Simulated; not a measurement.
# ²³Na nuclear quadrupole resonance in NaSrB5O9

Cell: a Materials Project structure (computed, not necessarily an observed phase), taken as it stands.

Space group P2_1/c (No. 14); a = 6.5619, b = 14.1048, c = 8.1788 Å, β = 106.69°.

| site | Wyckoff | site symmetry | x | y | z |
| --- | --- | --- | --- | --- | --- |
| Na | 4e | 1 | 0.5343 | 0.5841 | 0.3499 |
| Sr | 4e | 1 | 0.8979 | 0.2300 | 0.4392 |
| B9 | 4e | 1 | 0.4423 | 0.3545 | 0.1304 |
| B10 | 4e | 1 | 0.9105 | 0.0565 | 0.1662 |
| B11 | 4e | 1 | 0.8417 | 0.6125 | 0.7327 |
| B12 | 4e | 1 | 0.4098 | 0.2529 | 0.3745 |
| B13 | 4e | 1 | 0.7855 | 0.4489 | 0.2327 |
| O29 | 4e | 1 | 0.8384 | 0.1461 | 0.1460 |
| O31 | 4e | 1 | 0.8686 | 0.5376 | 0.2896 |
| O33 | 4e | 1 | 0.9204 | 0.1252 | 0.7222 |
| O34 | 4e | 1 | 0.5721 | 0.4393 | 0.1971 |
| O35 | 4e | 1 | 0.2266 | 0.4792 | 0.3502 |
| O37 | 4e | 1 | 0.4862 | 0.7266 | 0.7454 |
| O38 | 4e | 1 | 0.2180 | 0.3726 | 0.1116 |
| O39 | 4e | 1 | 0.7532 | 0.6908 | 0.6038 |
| O48 | 4e | 1 | 0.5147 | 0.6738 | 0.0302 |

One atom of each set is listed.

All values are calculated (DFT, PBE, plane waves and PAW, scalar-relativistic, 420 eV cutoff, Γ-centred 4×2×3 k-points, Fermi–Dirac smearing 0.02 eV), not measured.

²³Na: I = 3/2, Q = 104.0 mb (year-2017 value). Static lattice, zero field.

Q: At which frequencies do the ²³Na NQR lines lie?

A: For I = 3/2 there is one line, ν = (|C_Q|/2)(1 + η²/3)^½.

| site | atoms | V_zz (10²¹ V/m²) | C_Q (MHz) | η | line frequencies (MHz) |
| --- | --- | --- | --- | --- | --- |
| Na | 4 | 0.86 | 2.17 | 0.31 | 1.10 |

Hardware: 1 thread of Arm Neoverse V2 (aarch64; 8 cores open to the job, memory cap 3.0 GiB, no GPU), a shared host with a load of 0.8 a core. Wall time 8.2 min, CPU time 8.2 min, peak memory 2.3 GiB.
